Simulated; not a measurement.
## rocksalt-structured LuSe

**What was measured.** A cell as deposited of cubic LuSe (space group Fm-3m), temperature not stated, from the Crystallography Open Database (1964), has a = 5.576 Å and 21.67 Å³/atom.

Computed with an electronic-structure code (plane waves, PAW, 420 eV cutoff): HSE06, scalar-relativistic, no spin polarisation, Γ-centred 6×6×6 mesh, 0.05 eV Gaussian smearing. The datasets are the program's generated set soft_2.

```xyz
2
Lattice="0.0000 2.8099 2.8099 2.8099 0.0000 2.8099 2.8099 2.8099 0.0000" Properties=species:S:1:pos:R:3 pbc="T T T"
Lu    2.8099    2.8099    2.8099
Se    0.0000    0.0000    0.0000
```

The start was a prototype's sites filled with these elements; the Crystallography Open Database holds the compound in this structure.

The cell above was scaled in volume, its shape and atoms being fixed by the lattice's symmetry. Energies are counted from the cell above.

The volume is at zero pressure for this level.

| V (Å³/atom) | ΔE (meV/atom) | P from the stress (GPa) |
| --- | --- | --- |
| 21.298 | 10.79 | 4.04 |
| 21.742 | 2.57 | 1.91 |
| 22.185 | 0.00 | 0.00 |
| 22.629 | 2.43 | -1.72 |
| 23.073 | 9.39 | -3.27 |

**Question.** Do the energies and the pressures agree? Compare −ΔE/ΔV between neighbouring points (1 meV/Å³ = 0.1602 GPa) with the mean of their pressures.

**Answer.** 
```
interval (Å³/atom)  −ΔE/ΔV (GPa)  mean P (GPa)
    21.30 to 21.74           3.0           3.0
    21.74 to 22.19           0.9           1.0
    22.19 to 22.63          -0.9          -0.9
    22.63 to 23.07          -2.5          -2.5
```
They differ by 0.03 GPa at most.

**Question.** What do the two routes give for V0, B0 and B0′?

**Answer.** A third-order Birch–Murnaghan fit of the energies: V0 = 22.18 Å³/atom, B0 = 91 GPa, B0′ = 4.6. A polynomial of P in ln V, with B = −dP/d ln V at P = 0: V0 = 22.18 Å³/atom, B0 = 91 GPa, B0′ = 4.3.

B0·V0 = 90.8 GPa × 22.18 Å³ = 12.57 eV/atom sets the scale: near the minimum ΔE ≈ ½ B0 V0 x², with x = V/V0 − 1, and a pressure of 0.9 GPa squeezes the volume by about 1 %. At the ends of the curve: x = −4.0 % predicts 10.0 meV/atom and the run gives 10.8; x = +4.0 % predicts 10.1 meV/atom and the run gives 9.4. The curve is steeper than the parabola on the compressed side and flatter on the expanded side: the bulk modulus rises with pressure.

**Comparison.** The computed cell (5.620 Å, 22.19 Å³/atom) differs from the database's by +2.4 % in volume, about +0.8 % in length. The static lattice lacks zero-point motion and thermal expansion, roughly 0.6 to 1.5 % in volume at 300 K (room temperature assumed) by Grüneisen's rule, γ·3k_BT/(B0·V0) with γ of 1 to 2.5, so this level's own overestimate is larger than the figure, nearer 3.0 to 3.9 %.

No spin–orbit coupling, a notable omission for heavy elements. The cell is a metal with an odd number of electrons, and spin polarisation wasn't tried. Pressures of hybrids are less tightly converged. For a metal under a hybrid functional this mesh is coarse.

The energies and stresses describe the same equation of state, with a volume of 22.18 Å³/atom and a bulk modulus of 91 GPa from both routes. B0′ is less firmly fixed, at 4.6 against 4.3, because it depends on the small asymmetry of a narrow curve. That asymmetry reflects the bonding: overlap repulsion between the Lu and Se ion cores rises steeply on compression, while the electrostatic and covalent attraction weakens more gradually on expansion. In the usual picture, Lu is trivalent with a filled 4f shell, and the electron left over after Se is reduced to selenide enters a Lu 5d-derived conduction band, which accounts for the metallic character.

Agreement between the two routes shows internal consistency, not accuracy, and the lattice remains too large. The excess may come from the functional or the datasets, which a single level can't separate. Since the modulus rises on compression, its value at the measured volume would be somewhat higher than at the computed minimum. Uniform scaling doesn't test resistance to shear.

Cost: 5 of the runs behind this (HSE06 single point; inputs of 2 atoms) took 23 s to 3 min of wall time each (median 31 s), on 4 threads of AMD EPYC 7R43 (Zen 3). Launch command: `dft run input.yaml --threads 4 --pin off --max-ram 8192MiB --backend cpu --events-out ev --progress --plain --runs-dir out`. The hosts were shared, and the program was a development build.
